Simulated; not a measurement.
# SnS: a trial structure relaxed, part 2 of 2

Where does this trial cell of SnS go when cell and atoms are let free?

DFT PBE, scalar-relativistic, plane waves, PAW. Earlier steps stand in the parts before.

**4. Relaxing again on a mesh for the new cell**

Input file input.yaml:

```yaml
crystal:
  lattice:
    - [0.0, 2.9226910007, 2.9226910007]
    - [2.9226910007, 0.0, 2.9226910007]
    - [2.9226910007, 2.9226910007, 0.0]
  atoms:
    - { symbol: Sn, position: [0.5, 0.5, 0.5] }
    - { symbol: S, position: [0.0, 0.0, 0.0] }
basis:
  ecutwfc: 420
kpoints:
  mp_grid: { grid: [10, 10, 10] }
hamiltonian:
  xc: pbe
scf:
  occupations: { method: gaussian, width: 0.02 }
output:
  forces: true
  stress: true
  eigenvalues: true
relax:
  adjacent_minimum: "off"
  f_tol: 0.01
  max_steps: 80
  cell: { stress_tol: 0.05 }
```

Command:

```console
$ dft run input.yaml --threads 1 --pin off --max-ram 2560MiB --backend cpu --events-out ev --progress --plain --runs-dir out
```

Output:

```text
Warning: RAYON_NUM_THREADS=1 ignored (pool sized by the plan → 1); use --threads N
[... 9 set-up lines as earlier in the session ...]
Crystal: 2 atoms, lattice volume = 49.932 Å³
Basis set: ecut = 420 eV, 941 PW (Γ), exchange–correlation on 60×60×60 points (8 copies of the dense FFT grid, shifted against one another)
Bands: 14, of which v1, the nominal top of the filled ones, is band 10 counted from 1 (9 counted from 0)
[... 2 set-up lines as earlier in the session ...]
k-points: 47 of 1000
[... 8 set-up lines as earlier in the session ...]
SCF iter   1: F=—  HF=-6927.099401 eV  |F-HF|=—  |Δ(HF+E_count)|=         —  Δρ=7.04e-4  dr2=2.98e-4  ethr=1.77e-3  ⟨swp⟩=6.2  Hψ=3936  notcnv=0
preconditioner: auto → none  [insulator: Δε(μ)=0.464 eV  Ē_g=17.508 eV  σ=0.020 eV  W_gap=1.00  n_scr=14 (ndim 8)  ℏωp=23.5 eV  f_vac=0.000  D(μ)=0.00/eV (n_scr^D=0)  ε∞_Penn≈2.8]
SCF iter   2: F=—  HF=-6927.098012 eV  |F-HF|=—  |Δ(HF+E_count)|=   1.39e-3  Δρ=4.87e-4  dr2=1.31e-4  ethr=1.49e-6  ⟨swp⟩=3.0  Hψ=1645  notcnv=0
SCF iter   3: F=—  HF=-6927.098013 eV  |F-HF|=—  |Δ(HF+E_count)|=   1.55e-6  Δρ=1.79e-4  dr2=1.90e-5  ethr=6.55e-7  ⟨swp⟩=2.1  Hψ=1066  notcnv=0
SCF iter   4: F=—  HF=-6927.098028 eV  |F-HF|=—  |Δ(HF+E_count)|=   1.46e-5  Δρ=5.69e-5  dr2=1.49e-6  ethr=9.52e-8  ⟨swp⟩=2.0  Hψ=853  notcnv=0
iter 5 did not close the SCF: its close was put off for the readings that it lacked (scf_convergence_deferred on its scf_iter line)
SCF iter   5: F=-6927.098027 eV  HF=-6927.098027 eV  |F-HF|=1.20e-7  |Δ(HF+E_count)|=   9.41e-7  Δρ=1.34e-5  dr2=9.66e-8  ethr=7.45e-9  ⟨swp⟩=2.0  Hψ=1053  notcnv=0
SCF iter   6: F=-6927.098027 eV  HF=-6927.098027 eV  |F-HF|=2.05e-9  |Δ(HF+E_count)|=   5.79e-8  Δρ=1.86e-6  dr2=1.79e-9  ethr=4.83e-10  ⟨swp⟩=2.7  Hψ=2298  notcnv=0
SCF 1 converged in 6 iterations: F = -6927.098027 eV  dr2 = 1.79e-9
relax step   1: F+E_penalty+E_count = -6927.09802670 eV  Δ(F+E_penalty+E_count) = +0.000e0 eV  max|allowed force component| = 1.357e-29 eV/Å  Δτ_max = 0.0000 Å  P = +0.093 GPa  Ω = 49.932 Å³  (6 SCF iters, dr2 threshold 1.00e-7 eV, accepted)
Crystal: 2 atoms, lattice volume = 50.058 Å³
[... 2 set-up lines as earlier in the session ...]
iter 1 solved again at ethr=4.25e-8 eV; its pass at ethr=3.10e-3 eV (dr2=8.50e-6 eV) is discarded
SCF iter   1: F=—  HF=-6927.098022 eV  |F-HF|=—  |Δ(HF+E_count)|=         —  Δρ=6.22e-5  dr2=3.56e-6  ethr=4.25e-8  ⟨swp⟩=2.1  Hψ=4410  notcnv=0
preconditioner: auto → none  [insulator: Δε(μ)=0.463 eV  Ē_g=17.504 eV  σ=0.020 eV  W_gap=1.00  n_scr=14 (ndim 8)  ℏωp=23.5 eV  f_vac=0.000  D(μ)=0.00/eV (n_scr^D=0)  ε∞_Penn≈2.8]
SCF iter   2: F=—  HF=-6927.098028 eV  |F-HF|=—  |Δ(HF+E_count)|=   6.38e-6  Δρ=3.15e-5  dr2=7.80e-7  ethr=1.78e-8  ⟨swp⟩=1.0  Hψ=658  notcnv=0
iter 3 did not close the SCF: its close was put off for the readings that it lacked (scf_convergence_deferred on its scf_iter line)
SCF iter   3: F=-6927.098028 eV  HF=-6927.098028 eV  |F-HF|=4.11e-9  |Δ(HF+E_count)|=   7.45e-9  Δρ=5.12e-6  dr2=8.66e-9  ethr=3.90e-9  ⟨swp⟩=2.2  Hψ=809  notcnv=0
iter 4 did not close the SCF: its close was put off for the readings that it lacked (scf_convergence_deferred on its scf_iter line)
SCF iter   4: F=-6927.098028 eV  HF=-6927.098028 eV  |F-HF|=4.23e-10  |Δ(HF+E_count)|=  6.66e-10  Δρ=1.07e-6  dr2=2.54e-10  ethr=4.33e-11  ⟨swp⟩=2.0  Hψ=1128  notcnv=0
iter 5 did not close the SCF: its close was put off for the readings that it lacked (scf_convergence_deferred on its scf_iter line)
SCF iter   5: F=-6927.098028 eV  HF=-6927.098028 eV  |F-HF|=2.73e-12  |Δ(HF+E_count)|=  5.09e-10  Δρ=1.68e-7  dr2=1.62e-11  ethr=1.27e-12  ⟨swp⟩=2.0  Hψ=1128  notcnv=0
SCF iter   6: F=-6927.098028 eV  HF=-6927.098028 eV  |F-HF|=9.09e-13  |Δ(HF+E_count)|=  3.64e-12  Δρ=3.06e-8  dr2=6.68e-13  ethr=1.00e-12  ⟨swp⟩=1.0  Hψ=1505  notcnv=0
SCF 2 converged in 6 iterations: F = -6927.098028 eV  dr2 = 6.68e-13
relax step   2: F+E_penalty+E_count = -6927.09802815 eV  Δ(F+E_penalty+E_count) = -1.453e-6 eV  max|allowed force component| = 6.166e-29 eV/Å  Δτ_max = 0.0000 Å  P = -0.043 GPa  Ω = 50.058 Å³  energy of the carried Pulay correction = -1.826e-5 eV  (6 SCF iters, dr2 threshold 2.19e-8 eV, accepted)
[... 1 set-up line as earlier in the session ...]
iter 1 solved again at ethr=1.33e-7 eV; its pass at ethr=3.10e-3 eV (dr2=2.65e-5 eV) is discarded
SCF iter   1: F=—  HF=-6927.098039 eV  |F-HF|=—  |Δ(HF+E_count)|=         —  Δρ=2.42e-6  dr2=8.07e-10  ethr=1.33e-7  ⟨swp⟩=3.4  Hψ=5714  notcnv=0
eigensolver tolerance schedule: the retry pair's looser diagonalisation over-reported the residual by 32880.14 of it (diagonalisation noise at an unbounded share of the residual, at the tolerance the schedule requests for it); recorded, not acted on — ethr = c·dr2/N_el stays at c = 1.0e-1
preconditioner: auto → none  [insulator: Δε(μ)=0.463 eV  Ē_g=17.505 eV  σ=0.020 eV  W_gap=1.00  n_scr=14 (ndim 8)  ℏωp=23.5 eV  f_vac=0.000  D(μ)=0.00/eV (n_scr^D=0)  ε∞_Penn≈2.8]
SCF iter   2: F=—  HF=-6927.098045 eV  |F-HF|=—  |Δ(HF+E_count)|=   5.47e-6  Δρ=1.14e-6  dr2=3.57e-10  ethr=4.03e-12  ⟨swp⟩=3.3  Hψ=1583  notcnv=0
SCF iter   3: F=—  HF=-6927.098045 eV  |F-HF|=—  |Δ(HF+E_count)|=  1.73e-11  Δρ=6.48e-7  dr2=7.55e-11  ethr=1.78e-12  ⟨swp⟩=2.1  Hψ=1121  notcnv=0
iter 4 did not close the SCF: its close was put off for the readings that it lacked (scf_convergence_deferred on its scf_iter line)
SCF iter   4: F=-6927.098045 eV  HF=-6927.098045 eV  |F-HF|=3.64e-12  |Δ(HF+E_count)|=  8.82e-11  Δρ=1.11e-7  dr2=5.70e-12  ethr=1.00e-12  ⟨swp⟩=3.0  Hψ=1095  notcnv=0
iter 5 did not close the SCF: its close was put off for the readings that it lacked (scf_convergence_deferred on its scf_iter line)
SCF iter   5: F=-6927.098045 eV  HF=-6927.098045 eV  |F-HF|=1.82e-12  |Δ(HF+E_count)|=  9.09e-13  Δρ=5.25e-8  dr2=1.20e-12  ethr=1.00e-12  ⟨swp⟩=1.0  Hψ=658  notcnv=0
iter 6 did not close the SCF: its close was put off for the readings that it lacked (scf_convergence_deferred on its scf_iter line)
SCF iter   6: F=-6927.098045 eV  HF=-6927.098045 eV  |F-HF|=1.82e-12  |Δ(HF+E_count)|=  1.82e-12  Δρ=1.27e-8  dr2=6.30e-14  ethr=1.00e-12  ⟨swp⟩=1.0  Hψ=658  notcnv=0
iter 7 did not close the SCF: its close was put off for the readings that it lacked (scf_convergence_deferred on its scf_iter line)
SCF iter   7: F=-6927.098045 eV  HF=-6927.098045 eV  |F-HF|=9.09e-13  |Δ(HF+E_count)|=  2.73e-12  Δρ=1.10e-9  dr2=2.99e-16  ethr=1.00e-12  ⟨swp⟩=1.0  Hψ=658  notcnv=0
SCF iter   8: F=-6927.098045 eV  HF=-6927.098045 eV  |F-HF|=3.64e-12  |Δ(HF+E_count)|=  4.55e-12  Δρ=4.45e-10  dr2=3.76e-17  ethr=1.00e-12  ⟨swp⟩=2.8  Hψ=1824  notcnv=0
SCF 3 converged in 8 iterations: F = -6927.098045 eV  dr2 = 3.76e-17
relax step   3: F+E_penalty+E_count = -6927.09804459 eV  Δ(F+E_penalty+E_count) = -1.644e-5 eV  max|allowed force component| = 1.620e-28 eV/Å  Δτ_max = 0.0000 Å  P = -0.043 GPa  Ω = 50.058 Å³  stress off target by 4.32e-2 GPa  SCF on the basis re-selected at this cell (its energy is not comparable with the rows above)  (8 SCF iters)
basis re-selected at this cell: Δ(F+E_penalty+E_count) = -1.644e-5 eV, ΔP = +0.000 GPa vs the last step (what re-selecting the basis moved, of the pressure what is left beyond the Pulay correction that the steps carried, after the strain that the cell walked since its last selection, with what the two solves' SCF thresholds leave and, on support functions, any second-order correction that the steps lacked; it is no measure of the basis error at this ecutwfc). This SCF's stress stands 4.32e-2 GPa from its target on what of the cell is left free (relax.cell.stress_tol is 5.00e-2 GPa) and its largest allowed force component is 1.62e-28 eV/Å (relax.f_tol is 1.00e-2 eV/Å): within both
SCF converged after 8 iterations
Free energy (F): -6927.098045 eV
Harris-Foulkes:  -6927.098045 eV  (|F-HF|=3.64e-12)
Internal energy: -6927.098045 eV  (E = F + TS)
E sigma→0 (E₀):  -6927.098045 eV
Fermi energy:    8.575219 eV
--- Per-component energies (eV) ---
  E_band       = -107.112166
  E_kinetic    = 290.467456
  E_local      = -1076.158645  (includes V_loc(G=0)·N_el)
  E_nonlocal   = -4.455096
  E_hartree    = 610.004919
  E_xc         = -480.302873
  E_vxc        = -183.763977  (∫ρ·V_xc dr)
  E_paw        = -4732.294654  (= ΣΔE_a)
  E_vpaw       = -353.211744  (= ΣTr[D̂ρ^β])
  E_aug_tail   = 0.000001  (compensation charges beyond the density's cutoff)
  E_ewald      = -1534.359154
  E_smearing   = -0.000000  (= −TS)
  E_closure    = 0.000000  (closes the sum)
  Σ components = -6927.098045   (vs F -6927.098045, Δ=0.00e0)
--- Forces (eV/Å), atoms counted from 1 ---
  atom   1  Sn     0.00000000    -0.00000000    -0.00000000
  atom   2  S     -0.00000000     0.00000000    -0.00000000
  max |Σ_I F_I| component: 3.16e-28 eV/Å
--- Stress (GPa, compression-positive) ---
       -0.043202      -0.000000      -0.000000
       -0.000000      -0.043202       0.000000
       -0.000000      -0.000000      -0.043202
  P = ⅓ Tr σ = -0.0432 GPa (-0.432 kbar)
--- Band table (eV; the first three rows and the last of 47) ---
  k-point 0: bands = ["-13.3456", "-13.3456", "-13.3456", "-13.3361", "-13.3361", "-5.5117", "3.4026", "5.8015", "5.8015", "5.8015", "13.0191", "13.0191", "13.0191", "14.2868"]
  k-point 1: bands = ["-13.3453", "-13.3446", "-13.3446", "-13.3363", "-13.3363", "-5.4340", "2.9525", "5.8128", "5.8128", "6.1806", "12.2778", "12.4322", "12.4322", "14.4079"]
  k-point 2: bands = ["-13.3445", "-13.3437", "-13.3437", "-13.3353", "-13.3353", "-5.2144", "2.0603", "5.8497", "5.8497", "6.8680", "11.1090", "11.4415", "11.4415", "14.5529"]
  k-point 46: bands = ["-13.3604", "-13.3436", "-13.3335", "-13.3328", "-13.3220", "-4.1176", "1.4993", "3.1540", "3.6962", "6.8693", "10.4762", "12.3692", "13.0126", "15.0663"]
--- Relaxed structure (2 steps of the walk, 2 accepted, 1 SCFs on fresh bases) ---
  F+E_penalty+E_count = -6927.09804459 eV   max|allowed force component| = 1.620e-28 eV/Å   (the final SCF, on the basis selected at the relaxed cell)
  cell:  # Å, volume = 50.0583 Å³
    - [1.2101508578127024e-34, 2.9251539579136367, 2.9251539579136367]
    - [2.9251539579136367, 3.8215290246716924e-35, 2.9251539579136367]
    - [2.9251539579136367, 2.9251539579136367, -4.4584505287836404e-35]
  atoms:
    - { symbol: Sn, position: [0.49999999999999994, 0.49999999999999994, 0.49999999999999994] }
    - { symbol: S, position: [2.8958105129462543e-37, -2.8958105129462543e-37, -4.397341890029497e-37] }
```

It took 6.8 s on 1 thread of Arm Neoverse V1, shared host; peak memory 0.34 GiB.

The steps of the relaxation:

```
step  energy from step 1 (eV/cell)  largest force component (eV/Å)  pressure (GPa)  volume (Å³)
   1                        0.0000                          0.0000            0.09        49.93
   2                        0.0000                          0.0000           -0.04        50.06
   3                        0.0000                          0.0000           -0.04        50.06
```

Step 1 is the start. Step 3 repeats the geometry before it on a plane-wave basis chosen anew for that cell, so its energy need not be comparable with the rows above.

Lengths and angles in the start's conventional setting:

|  | before | after | change |
| --- | --- | --- | --- |
| a (Å) | 5.845 | 5.850 | +0.1 % |
| b (Å) | 5.845 | 5.850 | +0.1 % |
| c (Å) | 5.845 | 5.850 | +0.1 % |
| volume (Å³/atom) | 24.97 | 25.03 | +0.3 % |
| shortest distance (Å) | 2.923 | 2.925 | +0.1 % |
| space group (0.01 Å) | Fm-3m | Fm-3m | same |

Forces and stress were held to the start's 48 operations: a distortion of lower symmetry was not tested.

**5. Variant: occupations.method methfessel_paxton, occupations.width 0.15**

input.yaml: that of step 4 with these lines changed.

```diff
@@ -15,7 +15,7 @@
 scf:
-  occupations: { method: gaussian, width: 0.02 }
+  occupations: { method: methfessel_paxton, width: 0.15 }
 output:
   forces: true
+  eigenvalues: true
   stress: true
-  eigenvalues: true
 relax:
```

Command:

```console
$ dft run input.yaml --threads 1 --pin off --max-ram 2560MiB --backend cpu --events-out ev --progress --plain --runs-dir out
```

Output:

```text
Warning: RAYON_NUM_THREADS=1 ignored (pool sized by the plan → 1); use --threads N
[... 9 set-up lines as earlier in the session ...]
Crystal: 2 atoms, lattice volume = 49.932 Å³
Basis set: ecut = 420 eV, 941 PW (Γ), exchange–correlation on 60×60×60 points (8 copies of the dense FFT grid, shifted against one another)
Bands: 14, of which v1, the nominal top of the filled ones, is band 10 counted from 1 (9 counted from 0)
[... 2 set-up lines as earlier in the session ...]
k-points: 47 of 1000
[... 8 set-up lines as earlier in the session ...]
SCF iter   1: F=—  HF=-6927.099312 eV  |F-HF|=—  |Δ(HF+E_count)|=         —  Δρ=7.05e-4  dr2=2.99e-4  ethr=1.77e-3  ⟨swp⟩=5.2  Hψ=3591  notcnv=0
preconditioner: auto → none  [insulator: Δε(μ)=0.464 eV  Ē_g=17.508 eV  σ=0.150 eV  W_gap=1.03  n_scr=14 (ndim 8)  ℏωp=23.5 eV  f_vac=0.000  D(μ)=-0.01/eV (n_scr^D=0)  ε∞_Penn≈2.8]
SCF iter   2: F=—  HF=-6927.097963 eV  |F-HF|=—  |Δ(HF+E_count)|=   1.35e-3  S|Δr|=    0.00e0  Δρ=4.88e-4  dr2=1.31e-4  ethr=1.50e-6  ⟨swp⟩=2.9  Hψ=1564  notcnv=0
SCF iter   3: F=—  HF=-6927.097963 eV  |F-HF|=—  |Δ(HF+E_count)|=   4.83e-7  S|Δr|=    0.00e0  Δρ=1.80e-4  dr2=1.92e-5  ethr=6.57e-7  ⟨swp⟩=2.1  Hψ=1066  notcnv=0
SCF iter   4: F=—  HF=-6927.097981 eV  |F-HF|=—  |Δ(HF+E_count)|=   1.81e-5  S|Δr|=    0.00e0  Δρ=5.69e-5  dr2=1.49e-6  ethr=9.62e-8  ⟨swp⟩=2.1  Hψ=862  notcnv=0
SCF iter   5: F=-6927.097980 eV  HF=-6927.097980 eV  |F-HF|=1.20e-7  |Δ(HF+E_count)|=   9.39e-7  S|Δr|=    0.00e0  Δρ=1.35e-5  dr2=9.71e-8  ethr=5.00e-10  ⟨swp⟩=4.4  Hψ=3388  notcnv=0
SCF 1 converged in 5 iterations: F = -6927.097980 eV  dr2 = 9.71e-8
relax step   1: F+E_penalty+E_count = -6927.09798005 eV  Δ(F+E_penalty+E_count) = +0.000e0 eV  max|allowed force component| = 2.978e-29 eV/Å  Δτ_max = 0.0000 Å  P = +0.093 GPa  Ω = 49.932 Å³  (5 SCF iters, dr2 threshold 1.00e-7 eV, accepted)
Crystal: 2 atoms, lattice volume = 50.058 Å³
[... 2 set-up lines as earlier in the session ...]
iter 1 solved again at ethr=3.62e-8 eV; its pass at ethr=3.10e-3 eV (dr2=7.25e-6 eV) is discarded
SCF iter   1: F=—  HF=-6927.097975 eV  |F-HF|=—  |Δ(HF+E_count)|=         —  Δρ=6.17e-5  dr2=3.10e-6  ethr=3.62e-8  ⟨swp⟩=2.3  Hψ=4276  notcnv=0
preconditioner: auto → none  [insulator: Δε(μ)=0.463 eV  Ē_g=17.504 eV  σ=0.150 eV  W_gap=1.03  n_scr=14 (ndim 8)  ℏωp=23.5 eV  f_vac=0.000  D(μ)=-0.00/eV (n_scr^D=0)  ε∞_Penn≈2.8]
SCF iter   2: F=—  HF=-6927.097982 eV  |F-HF|=—  |Δ(HF+E_count)|=   6.57e-6  S|Δr|=    0.00e0  Δρ=3.12e-5  dr2=7.36e-7  ethr=1.55e-8  ⟨swp⟩=1.0  Hψ=658  notcnv=0
SCF iter   3: F=-6927.097982 eV  HF=-6927.097982 eV  |F-HF|=1.32e-9  |Δ(HF+E_count)|=   2.48e-8  S|Δr|=    0.00e0  Δρ=2.41e-6  dr2=1.04e-9  ethr=1.09e-10  ⟨swp⟩=4.7  Hψ=3253  notcnv=0
SCF 2 converged in 3 iterations: F = -6927.097982 eV  dr2 = 1.04e-9
relax step   2: F+E_penalty+E_count = -6927.09798172 eV  Δ(F+E_penalty+E_count) = -1.670e-6 eV  max|allowed force component| = 2.110e-29 eV/Å  Δτ_max = 0.0000 Å  P = -0.043 GPa  Ω = 50.058 Å³  energy of the carried Pulay correction = -1.825e-5 eV  (3 SCF iters, dr2 threshold 2.18e-8 eV, accepted)
[... 1 set-up line as earlier in the session ...]
iter 1 solved again at ethr=1.45e-7 eV; its pass at ethr=3.10e-3 eV (dr2=2.90e-5 eV) is discarded
SCF iter   1: F=—  HF=-6927.097994 eV  |F-HF|=—  |Δ(HF+E_count)|=         —  Δρ=4.45e-6  dr2=2.97e-9  ethr=1.45e-7  ⟨swp⟩=3.2  Hψ=5445  notcnv=0
eigensolver tolerance schedule: the retry pair's looser diagonalisation over-reported the residual by 9771.52 of it (diagonalisation noise at 0.84 of the residual, at the tolerance the schedule requests for it); recorded, not acted on — ethr = c·dr2/N_el stays at c = 1.0e-1
preconditioner: auto → none  [insulator: Δε(μ)=0.463 eV  Ē_g=17.505 eV  σ=0.150 eV  W_gap=1.03  n_scr=14 (ndim 8)  ℏωp=23.5 eV  f_vac=0.000  D(μ)=-0.00/eV (n_scr^D=0)  ε∞_Penn≈2.8]
SCF iter   2: F=—  HF=-6927.097998 eV  |F-HF|=—  |Δ(HF+E_count)|=   4.65e-6  S|Δr|=    0.00e0  Δρ=1.60e-6  dr2=5.10e-10  ethr=1.48e-11  ⟨swp⟩=3.3  Hψ=1458  notcnv=0
SCF iter   3: F=—  HF=-6927.097998 eV  |F-HF|=—  |Δ(HF+E_count)|=  3.87e-10  S|Δr|=    0.00e0  Δρ=7.84e-7  dr2=9.03e-11  ethr=2.55e-12  ⟨swp⟩=2.9  Hψ=1128  notcnv=0
SCF iter   4: F=-6927.097998 eV  HF=-6927.097998 eV  |F-HF|=0.00e0  |Δ(HF+E_count)|=  1.91e-10  S|Δr|=    0.00e0  Δρ=7.80e-8  dr2=2.81e-12  ethr=1.00e-12  ⟨swp⟩=6.8  Hψ=3282  notcnv=0
SCF 3 converged in 4 iterations: F = -6927.097998 eV  dr2 = 2.81e-12
relax step   3: F+E_penalty+E_count = -6927.09799816 eV  Δ(F+E_penalty+E_count) = -1.644e-5 eV  max|allowed force component| = 2.344e-29 eV/Å  Δτ_max = 0.0000 Å  P = -0.043 GPa  Ω = 50.058 Å³  stress off target by 4.30e-2 GPa  SCF on the basis re-selected at this cell (its energy is not comparable with the rows above)  (4 SCF iters)
basis re-selected at this cell: Δ(F+E_penalty+E_count) = -1.644e-5 eV, ΔP = +0.000 GPa vs the last step (what re-selecting the basis moved, of the pressure what is left beyond the Pulay correction that the steps carried, after the strain that the cell walked since its last selection, with what the two solves' SCF thresholds leave and, on support functions, any second-order correction that the steps lacked; it is no measure of the basis error at this ecutwfc). This SCF's stress stands 4.30e-2 GPa from its target on what of the cell is left free (relax.cell.stress_tol is 5.00e-2 GPa) and its largest allowed force component is 2.34e-29 eV/Å (relax.f_tol is 1.00e-2 eV/Å): within both
SCF converged after 4 iterations
Stability not checked: this state was not tested for a lower state beside it, because cold or Methfessel-Paxton smearing, or corrected tetrahedra, fill the levels in a way that the test cannot read (fill_not_monotonic; see scf.lower_state_search)
Free energy (F): -6927.097998 eV
Harris-Foulkes:  -6927.097998 eV  (|F-HF|=0.00e0)
Internal energy: -6927.098200 eV  (E = F + TS)
E sigma→0 (E₀):  -6927.098049 eV
Entropy (-TS):   0.000202 eV (0.101 meV/atom)
Fermi energy:    8.492526 eV
Step filling:    the computed levels leave a gap of 0.4628 eV = 3.1 smearing widths at the electron count; against every level under it full and every level over it empty, smearing changes F+E_penalty+E_count by +0.046 meV and its σ→0 estimate by -4.10e-3 meV
--- Per-component energies (eV) ---
  E_band       = -107.111687
  E_kinetic    = 290.467558
  E_local      = -1076.158388  (includes V_loc(G=0)·N_el)
  E_nonlocal   = -4.455262
  E_hartree    = 610.004785
  E_xc         = -480.303165
  E_vxc        = -183.764306  (∫ρ·V_xc dr)
  E_paw        = -4732.294149  (= ΣΔE_a)
  E_vpaw       = -353.210918  (= ΣTr[D̂ρ^β])
  E_aug_tail   = 0.000001  (compensation charges beyond the density's cutoff)
  E_ewald      = -1534.359579
  E_smearing   = 0.000202  (= −TS)
  E_closure    = 0.000000  (closes the sum)
  Σ components = -6927.097998   (vs F -6927.097998, Δ=0.00e0)
--- Forces (eV/Å), atoms counted from 1 ---
  atom   1  Sn     0.00000000    -0.00000000    -0.00000000
  atom   2  S     -0.00000000     0.00000000     0.00000000
  max |Σ_I F_I| component: 4.57e-29 eV/Å
--- Stress (GPa, compression-positive) ---
       -0.042956      -0.000000      -0.000000
       -0.000000      -0.042956      -0.000000
       -0.000000       0.000000      -0.042956
  P = ⅓ Tr σ = -0.0430 GPa (-0.430 kbar)
--- Band table (eV; the first three rows and the last of 47) ---
  k-point 0: bands = ["-13.3456", "-13.3456", "-13.3456", "-13.3360", "-13.3360", "-5.5117", "3.4026", "5.8015", "5.8015", "5.8015", "13.0191", "13.0191", "13.0191", "14.2869"]
  k-point 1: bands = ["-13.3453", "-13.3446", "-13.3446", "-13.3363", "-13.3363", "-5.4340", "2.9525", "5.8128", "5.8128", "6.1806", "12.2779", "12.4322", "12.4322", "14.4079"]
  k-point 2: bands = ["-13.3444", "-13.3437", "-13.3437", "-13.3352", "-13.3352", "-5.2144", "2.0603", "5.8497", "5.8497", "6.8680", "11.1090", "11.4415", "11.4415", "14.5529"]
  k-point 46: bands = ["-13.3604", "-13.3435", "-13.3335", "-13.3328", "-13.3220", "-4.1176", "1.4993", "3.1541", "3.6962", "6.8693", "10.4762", "12.3692", "13.0127", "15.0663"]
--- Relaxed structure (2 steps of the walk, 2 accepted, 1 SCFs on fresh bases) ---
  F+E_penalty+E_count = -6927.09799816 eV   max|allowed force component| = 2.344e-29 eV/Å   (the final SCF, on the basis selected at the relaxed cell)
  cell:  # Å, volume = 50.0583 Å³
    - [6.369215041119487e-35, 2.9251531469022565, 2.9251531469022565]
    - [2.9251531469022565, -1.7833802115134566e-34, 2.9251531469022565]
    - [2.9251531469022565, 2.9251531469022565, -1.4012273090462871e-34]
  atoms:
    - { symbol: Sn, position: [0.5, 0.5, 0.5] }
    - { symbol: S, position: [1.608783618303475e-37, -3.0030627541664864e-37, -3.8610806839283396e-37] }
```

Wall time 6.2 s (1 thread of Arm Neoverse V1, shared host); peak memory 0.34 GiB.

| run | ending | energy change | pressure (GPa) | gap (eV) | force (eV/Å) | cycles | time |
| --- | --- | --- | --- | --- | --- | --- | --- |
| step 4 | converged | 0 | 0.0 | 0.46 | 0.00 | - | 6.8 s |
| variant | converged | 0.0 meV/atom (σ→0) | 0.0 | 0.46 | 0.00 | 12 | 6.2 s |

Changing the smearing leaves the energy as it was (0.0 meV/atom).

**6. Summary of results**

The summary covers parts 1 to 2. Changes of volume or cell count from the first structure of part 1.

| quantity | value |
| --- | --- |
| symmetry at the end (tolerance 0.02 Å) | space group Fm-3m (No. 225) |
| conventional cell | a = 5.850 Å, b = 5.850 Å, c = 5.850 Å, α = 90.00°, β = 90.00°, γ = 90.00° |
| volume | 25.03 Å³/atom |
| energy over the elements, grey Sn | -0.41 eV/atom |
| gap on the mesh | 0.46 eV |

In words: The space group Fm-3m (No. 225) is kept, and the volume per atom grows by 2.6 % from the first guess. It lies below the elements, which doesn't yet make it stable: competing phases were not computed in this session. No finished test with a distortion of lower symmetry is shown, so the end may be a saddle point.
